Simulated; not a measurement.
Y2BiO2:

```
CELL_PARAMETERS angstrom
-1.93561 1.93561 6.73631
1.93561 -1.93561 6.73631
1.93561 1.93561 -6.73631
ATOMIC_POSITIONS crystal
Bi 0.00000 0.00000 0.00000
Y 0.33158 0.33158 0.00000
Y 0.66842 0.66842 0.00000
O 0.25000 0.75000 0.50000
O 0.75000 0.25000 0.50000
```

The cell comes from a database or a generator and needn't be the stable form of this composition.

Base run:

- Program: an electronic-structure code
- Functional: LDA
- Potentials or basis: built-in PAW
- Cutoff: 420 eV (not typed: the program's choice for these potentials)
- k mesh: 10 × 10 × 10
- Occupations: fermi-dirac, width 0.05 eV
- Spin: no spin polarisation
- Hubbard terms: Y d U = 1 eV

Its results: band gap on the k mesh none (metal or under the smearing width); pressure -4.1 GPa; largest force 0.400 eV/Å.

Problem. After a change of settings the same cell gave: band gap on the k mesh none (metal or under the smearing width); pressure -2.9 GPa; largest force 0.312 eV/Å. Which change was it?
A. hubbard terms from Y d U = 1 eV to Y d U = 8 eV
B. hubbard terms from Y d U = 1 eV to none; hubbard projectors from ortho-atomic (the default) to none
C. hubbard terms from Y d U = 1 eV to Y d U = 2 eV

Solution. C.

Caveats: spin-orbit coupling is left out, which moves the levels of the heavy elements; an odd number of electrons without spin polarisation forces a metal; a magnetic or distorted state may lie lower; U without spin polarisation on a metal has little footing; the PAW data sets come from PBE, with cores solved anew for the run's functional, which leaves a small shift of forces and pressure; the density of states is complete only up to the lowest level of the last band computed.

Timing: 8 timed runs behind this (inputs of 5 atoms) needed 31 to 45 s of wall time each (median 37 s), on 2 threads of Arm Neoverse V2. Launch command: `dft run input.yaml --threads 2 --pin off --max-ram 5632MiB --backend cpu --events-out ev --progress --plain --runs-dir out`. The hosts were shared, so the times are rough. The program was a development build.
